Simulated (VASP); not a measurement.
# MnFeAs (P4/nmm) in VASP: reference runs

How does MnFeAs come out in PBE? The cell is run as given and disturbed.

Everything below comes from runs of VASP 6.6.1. Logs are shortened: lines on timing, memory, paths and dates and some standing lists are left out, and cuts for length are marked.

## (1) The structure

The structure is tetragonal, space group P4/nmm (No. 129). The conventional cell has a = 3.743 Å, b = 3.743 Å, c = 5.995 Å, α = 90.00°, β = 90.00°, γ = 90.00°. As (site symmetry 4mm) has 4 Fe at 2.41 Å and 5 Mn at 2.50 to 2.68 Å as nearest neighbours. Around Fe (site symmetry -4m2) lie 4 As at 2.41 Å and 4 Fe at 2.65 Å and 4 Mn at 2.72 Å. Around Mn (site symmetry 4mm) lie 5 As at 2.50 to 2.68 Å and 4 Fe at 2.72 Å.

## (2) Single point, PBE, collinear spin, ferromagnetic start

The input, INCAR:

```
SYSTEM = MnFeAs
ALGO = Normal
EDIFF = 1E-7
ENCUT = 520
GGA = PE
ISIF = 2
ISMEAR = -1
ISPIN = 2
LASPH = .TRUE.
LCHARG = .FALSE.
LMAXMIX = 4
LORBIT = 11
LREAL = .FALSE.
LWAVE = .FALSE.
MAGMOM = 0 0 3 3 4 4
NBANDS = 39
NELM = 100
PREC = Accurate
SIGMA = 0.05
```

The input, KPOINTS:

```
k-points
0
G
  7 7 5
  0 0 0
```

The input, POSCAR:

```
MnFeAs
1.0
    3.7429000000      0.0000000000      0.0000000000
    0.0000000000      3.7429000000      0.0000000000
    0.0000000000      0.0000000000      5.9947000000
As Fe Mn
2 2 2
Direct
    0.5000000000      0.0000000000      0.2540000000
    0.0000000000      0.5000000000      0.7460000000
    0.5000000000      0.5000000000      0.0000000000
    0.0000000000      0.0000000000      0.0000000000
    0.5000000000      0.0000000000      0.6707000000
    0.0000000000      0.5000000000      0.3293000000
```

Potentials or basis: VASP PAW PBE potentials, release 64 (As, Fe, Mn_pv).

Launch:

```
cat potpaw_PBE.64/As/POTCAR potpaw_PBE.64/Fe/POTCAR potpaw_PBE.64/Mn_pv/POTCAR > POTCAR
mpirun -np 1 vasp_std > vasp.out
```

OUTCAR:

```text
SYSTEM = MnFeAs
   EDIFF = 1E-7
   ENCUT = 520
   GGA = PE
   ISIF = 2
   ISMEAR = -1
   ISPIN = 2
   LASPH = .TRUE.
   LORBIT = 11
   LREAL = .FALSE.
   NELM = 100
   PREC = Accurate

 ion  position               nearest neighbor table
   1  0.500  0.000  0.254-   3 2.41   4 2.41   3 2.41   4 2.41   5 2.50   6 2.68   6 2.68   6 2.68
                             6 2.68
   2  0.000  0.500  0.746-   3 2.41   4 2.41   4 2.41   3 2.41   6 2.50   5 2.68   5 2.68   5 2.68
                             5 2.68
   3  0.500  0.500  0.000-   1 2.41   2 2.41   1 2.41   2 2.41   4 2.65   4 2.65   4 2.65   4 2.65
                             5 2.72   6 2.72   6 2.72   5 2.72
   4  0.000  0.000  0.000-   1 2.41   2 2.41   2 2.41   1 2.41   3 2.65   3 2.65   3 2.65   3 2.65
                             5 2.72   6 2.72   5 2.72   6 2.72
   5  0.500  0.000  0.671-   1 2.50   2 2.68   2 2.68   2 2.68   2 2.68   3 2.72   4 2.72   4 2.72
                             3 2.72
   6  0.000  0.500  0.329-   2 2.50   1 2.68   1 2.68   1 2.68   1 2.68   4 2.72   4 2.72   3 2.72
                             3 2.72

  LATTYP: Found a simple tetragonal cell.
 ALAT       =     3.7429000000
 C/A-ratio  =     1.6016190654

  Lattice vectors:

 A1 = (   3.7429000000,   0.0000000000,   0.0000000000)
 A2 = (   0.0000000000,   3.7429000000,   0.0000000000)
 A3 = (   0.0000000000,   0.0000000000,   5.9947000000)

Analysis of symmetry for initial positions (statically):
=====================================================================
 Subroutine PRICEL returns:
 Original cell was already a primitive cell.

 Routine SETGRP: Setting up the symmetry group for a
 simple tetragonal supercell.

 Subroutine GETGRP returns: Found 16 space group operations
 (whereof  8 operations were pure point group operations)
 out of a pool of 16 trial point group operations.

The static configuration has the point symmetry D_2d.
 The point group associated with its full space group is D_4h.

Analysis of symmetry for dynamics (positions and initial velocities):
=====================================================================
 Subroutine PRICEL returns:
 Original cell was already a primitive cell.

 Routine SETGRP: Setting up the symmetry group for a
 simple tetragonal supercell.

 Subroutine GETGRP returns: Found 16 space group operations
 (whereof  8 operations were pure point group operations)
 out of a pool of 16 trial point group operations.

The dynamic configuration has the point symmetry D_2d.
 The point group associated with its full space group is D_4h.

Analysis of structural, dynamic, and magnetic symmetry:
=====================================================================
 Subroutine PRICEL returns:
 Original cell was already a primitive cell.

 Routine SETGRP: Setting up the symmetry group for a
 simple tetragonal supercell.

 Subroutine GETGRP returns: Found 16 space group operations
 (whereof  8 operations were pure point group operations)
 out of a pool of 16 trial point group operations.

The overall configuration has the point symmetry D_2d.
 The point group associated with its full space group is D_4h.

 Subroutine INISYM returns: Found 16 space group operations
 (whereof  8 operations are pure point group operations),
 and found     1 'primitive' translations

----------------------------------------------------------------------------------------

                                     Primitive cell

  volume of cell :      83.9816

  direct lattice vectors                    reciprocal lattice vectors
     3.742900000  0.000000000  0.000000000     0.267172513  0.000000000  0.000000000
     0.000000000  3.742900000  0.000000000     0.000000000  0.267172513  0.000000000
     0.000000000  0.000000000  5.994700000     0.000000000  0.000000000  0.166814019

  length of vectors
     3.742900000  3.742900000  5.994700000     0.267172513  0.267172513  0.166814019

  position of ions in fractional coordinates (direct lattice)
     0.500000000  0.000000000  0.254000000
     0.000000000  0.500000000  0.746000000
     0.500000000  0.500000000  0.000000000
     0.000000000  0.000000000  0.000000000
     0.500000000  0.000000000  0.670700000
     0.000000000  0.500000000  0.329300000

  ion indices of the primitive-cell ions
   primitive index   ion index
                 1           1
                 2           2
                 3           3
                 4           4
                 5           5
                 6           6

----------------------------------------------------------------------------------------

 KPOINTS: k-points

Automatic generation of k-mesh.
 Grid dimensions read from file:
 generate k-points for:    7    7    5

 Generating k-lattice:

  Cartesian coordinates                     Fractional coordinates (reciprocal lattice)
     0.038167502  0.000000000  0.000000000     0.142857143  0.000000000  0.000000000
     0.000000000  0.038167502  0.000000000     0.000000000  0.142857143  0.000000000
     0.000000000  0.000000000  0.033362804     0.000000000  0.000000000  0.200000000

  Length of vectors
     0.038167502  0.038167502  0.033362804

  Shift w.r.t. Gamma in fractional coordinates (k-lattice)
     0.000000000  0.000000000  0.000000000

 Subroutine IBZKPT returns following result:
 ===========================================

 Found     30 irreducible k-points:

 Following reciprocal coordinates:
            Coordinates               Weight
  0.000000  0.000000  0.000000      1.000000
  0.142857  0.000000  0.000000      4.000000
  0.285714  0.000000  0.000000      4.000000
  0.428571  0.000000  0.000000      4.000000
  0.142857  0.142857  0.000000      4.000000
  0.285714  0.142857  0.000000      8.000000
[... 16 lines left out ...]
  0.285714  0.000000  0.400000      8.000000
  0.428571  0.000000  0.400000      8.000000
 [... further k-points ...]
   k-points           NKPTS =     30   k-points in BZ     NKDIM =     30   number of bands    NBANDS=     39
   number of dos      NEDOS =    301   number of ions     NIONS =      6
   total plane-waves  NPLWV =  37632
   dimension x,y,z NGX =    28 NGY =   28 NGZ =   48
   dimension x,y,z NGXF=    56 NGYF=   56 NGZF=   96
   ions per type =               2   2   2
   NGX,Y,Z   is equivalent  to a cutoff of  12.44, 12.44, 13.31 a.u.
   NGXF,Y,Z  is equivalent  to a cutoff of  24.87, 24.87, 26.62 a.u.
 SYSTEM =  MnFeAs
   PREC   = accura    normal or accurate (medium, high low for compatibility)
   ISTART =      0    job   : 0-new  1-cont  2-samecut
   ICHARG =      2    charge: 1-file 2-atom 10-const
   ISPIN  =      2    spin polarized calculation?
   LNONCOLLINEAR =      F non collinear calculations
   LSORBIT =      F    spin-orbit coupling
   LASPH  =      T    aspherical Exc in radial PAW
   ENCUT  =  520.0 eV  38.22 Ry    6.18 a.u.   6.96  6.96 11.15*2*pi/ulx,y,z
   NELM   =    100;   NELMIN=  2; NELMDL= -5     # of ELM steps
   EDIFF  = 0.1E-06   stopping-criterion for ELM
   LREAL  =      F    real-space projection
   EDIFFG = 0.1E-05   stopping-criterion for IOM
   NSW    =      0    number of steps for IOM
   IBRION =     -1    ionic relax: 0-MD 1-quasi-New 2-CG
   NFREE  =      0    steps in history (QN), initial steepest desc. (CG)
   ISIF   =      2    stress and relaxation
   ISYM   =      2    0-nonsym 1-usesym 2-fastsym
   POTIM  = 0.5000    time-step for ionic-motion
   TEBEG  =    0.0;   TEEND  =   0.0 temperature during run
   PSTRESS=    0.0 pullay stress
   NELECT =      52.0000    total number of electrons
   NUPDOWN=      -1.0000    fix difference up-down
   EMIN   =  10.00;   EMAX   =-10.00  energy-range for DOS
   EFERMI =   0.00;   METHOD = LEGACY
   ISMEAR =    -1;   SIGMA  =   0.05  broadening in eV -4-tet -1-fermi 0-gaus
   EFERMI_NEDOS =   21; number of points for ismear=-14 and -15
   IALGO  =     38    algorithm
   IMIX   =      4    mixing-type and parameters
     AMIX     =   0.40;   BMIX     =  1.00
     AMIX_MAG =   1.60;   BMIX_MAG =  1.00
  volume/ion in A,a.u.               =      14.00        94.46
  Fermi-wavevector in a.u.,A,eV,Ry     =   1.395344  2.636818 26.490340  1.946985
  Thomas-Fermi vector in A             =   2.518805
   LORBIT       =     11    0 simple, 1 ext, 2 COOP (PROOUT), +10 PAW based schemes
   GGA     = PE    functional components
   LHFCALC =     F    Hartree Fock is set to
   AEXX    =    0.0000 exact exchange contribution
   IVDW    =     0    specifies the selected vdW correction
   LEPSILON=     F    determine dielectric tensor
   LRPA    =     F    only Hartree local field effects (RPA)
 spin polarized calculation
  energy-cutoff  :      520.00
  volume of cell :       83.98
 maximum number of plane-waves:      2272
 NGX is ok and might be reduce to    28
   NGX = 13   NGY = 13   NGZ = 23

 number of electron      52.0000054 magnetization      10.3167263

 number of electron      52.0000058 magnetization       8.2151823

 Free energy of the ion-electron system (eV)
  ---------------------------------------------------
  ext. energy  EPLUGINS =         0.00000000
  ---------------------------------------------------
  free energy    TOTEN  =       -44.61817881 eV

  energy without entropy =      -44.57744442  energy(sigma->0) =      -44.59781161

 E-fermi :   7.4483     XC(G=0): -12.0753

 val. band max:        7.4465811234   @ k =   0.2857   0.1429   0.4000
 cond. band min:       7.4523274364   @ k =   0.0000   0.0000   0.0000
 fundamental gap:      0.0057463130
 Fermi energy:         7.4482976352

 spin component 1

 k-point     1 :       0.0000    0.0000    0.0000
  band No.  band energies     occupation
      1     -42.1476      1.00000
      2     -42.1476      1.00000
      3     -42.1400      1.00000
      4     -42.1400      1.00000
      5     -41.9847      1.00000
      6     -41.9751      1.00000
[... 30 lines left out ...]
     37      13.5540      0.00000
     38      14.0180      0.00000

 k-point     2 :       0.1429    0.0000    0.0000
  band No.  band energies     occupation
      1     -42.1480      1.00000
      2     -42.1472      1.00000
      3     -42.1411      1.00000
      4     -42.1402      1.00000
      5     -41.9842      1.00000
      6     -41.9755      1.00000
[... 894 lines left out ...]
 k-point    24 :       0.4286    0.0000    0.4000
  band No.  band energies     occupation
      1     -42.1483      1.00000
      2     -42.1466      1.00000
      3     -42.1442      1.00000
      4     -42.1424      1.00000
      5     -41.9805      1.00000
      6     -41.9784      1.00000
[... 30 lines left out ...]
     37      12.8665      0.00000
     38      13.0504      0.00000

 [... further k-points ...]

 spin component 2

 k-point     1 :       0.0000    0.0000    0.0000
  band No.  band energies     occupation
      1     -38.5937      1.00000
      2     -38.5937      1.00000
      3     -38.5928      1.00000
      4     -38.5844      1.00000
      5     -38.5844      1.00000
      6     -38.5810      1.00000
[... 30 lines left out ...]
     37      14.6169      0.00000
     38      14.6689      0.00000

 k-point     2 :       0.1429    0.0000    0.0000
  band No.  band energies     occupation
      1     -38.5950      1.00000
      2     -38.5934      1.00000
      3     -38.5932      1.00000
      4     -38.5847      1.00000
      5     -38.5845      1.00000
      6     -38.5808      1.00000
[... 894 lines left out ...]
 k-point    24 :       0.4286    0.0000    0.4000
  band No.  band energies     occupation
      1     -38.5987      1.00000
      2     -38.5979      1.00000
      3     -38.5895      1.00000
      4     -38.5874      1.00000
      5     -38.5826      1.00000
      6     -38.5814      1.00000
[... 30 lines left out ...]
     37      13.5896      0.00000
     38      13.6379      0.00000

 [... further k-points ...]

 [bands above 38 left out]

------------------------ aborting loop because EDIFF is reached ----------------------------------------

  FORCE on cell =-STRESS in cart. coord.  units (eV):
  Direction    XX          YY          ZZ          XY          YZ          ZX
  --------------------------------------------------------------------------------------
  -------------------------------------------------------------------------------------
  Total       -2.9309724     -2.9309724     -2.5492673      0.0000000     -0.0000000      0.0000000
  in kB      -55.9162980    -55.9162980    -48.6342308      0.0000000     -0.0000000      0.0000000
  external PRESSURE =     -53.4889423 kB  Pullay stress =       0.0000000 kB

 VOLUME and BASIS-vectors are now :
 -----------------------------------------------------------------------------
  energy-cutoff  :      520.00
  volume of cell :       83.98
      direct lattice vectors                 reciprocal lattice vectors
     3.742900000  0.000000000  0.000000000     0.267172513  0.000000000  0.000000000
     0.000000000  3.742900000  0.000000000     0.000000000  0.267172513  0.000000000
     0.000000000  0.000000000  5.994700000     0.000000000  0.000000000  0.166814019

 POSITION                                       TOTAL-FORCE (eV/Angst)
 -----------------------------------------------------------------------------------
      1.87145      0.00000      1.52265         0.000000     -0.000000     -0.395724
      0.00000      1.87145      4.47205         0.000000      0.000000      0.395724
      1.87145      1.87145      0.00000         0.000000     -0.000000      0.000000
      0.00000      0.00000      0.00000         0.000000      0.000000      0.000000
      1.87145      0.00000      4.02065         0.000000     -0.000000      0.364747
      0.00000      1.87145      1.97405        -0.000000     -0.000000     -0.364747
 -----------------------------------------------------------------------------------
    total drift:                                0.000000      0.000000      0.000000

  FREE ENERGIE OF THE ION-ELECTRON SYSTEM (eV)
  ---------------------------------------------------
  free  energy   TOTEN  =       -44.6181788052 eV

  energy  without entropy=      -44.5774444243  energy(sigma->0) =      -44.59781161

 total charge

# of ion       s       p       d       tot
------------------------------------------
    1        1.181   1.557   0.104   2.842
    2        1.181   1.557   0.104   2.842
    3        0.403   0.532   6.451   7.385
    4        0.403   0.532   6.451   7.385
    5        0.259   6.208   5.084  11.550
    6        0.259   6.208   5.084  11.550
--------------------------------------------------
tot          3.685  16.594  23.277  43.555

 magnetization (x)

# of ion       s       p       d       tot
------------------------------------------
    1        0.003  -0.085   0.003  -0.079
    2        0.003  -0.085   0.003  -0.079
    3       -0.008  -0.017   0.865   0.840
    4       -0.008  -0.017   0.865   0.840
    5        0.023   0.014   3.260   3.297
    6        0.023   0.014   3.260   3.297
--------------------------------------------------
tot          0.037  -0.177   8.256   8.115
```

Wall time 6.2 min (1 thread of AMD EPYC 7R43 (Zen 3), shared host); peak memory 0.27 GiB.

Results:

```yaml
Free_energy: -44.6182 eV
Pressure: -5.3 GPa
Largest_force: 0.396 eV/Å
Band_gap_on_the_k_mesh: none (metal or under the smearing width)
Net_moment: 8.22 μB per cell
Site_moments: As -0.08; Fe +0.84; Mn +3.30 μB
Valence_electrons_inside_the_program's_atomic_spheres: As 2.84; Fe 7.38; Mn 11.55
```

Forces on the atoms (eV/Å):
```
As   0.000  0.000 -0.396
As   0.000  0.000  0.396
Fe   0.000  0.000  0.000
Fe   0.000  0.000  0.000
Mn   0.000  0.000  0.365
Mn   0.000  0.000 -0.365
```

Levels at points of the mesh, in eV from the Fermi level:
Spin up:
```csv
k point,band 28,band 29,band 30,band 31,band 32,band 33
"(0.00, 0.00, 0.00)",-0.46,-0.46,-0.29,0.44,1.35,1.83
```
Spin down:
| k point | band 18 | band 19 | band 20 | band 21 | band 22 | band 23 | band 24 | band 25 | band 26 | band 27 |
| --- | --- | --- | --- | --- | --- | --- | --- | --- | --- | --- |
| (0.00, 0.00, 0.00) | -1.34 | -0.38 | -0.38 | 0.00 | 0.62 | 0.62 | 0.66 | 0.74 | 1.05 | 1.08 |

Caveat: only a ferromagnetic start was run, and an antiferromagnetic order may lie lower in energy.

(Part 1 of 2 ends here.)
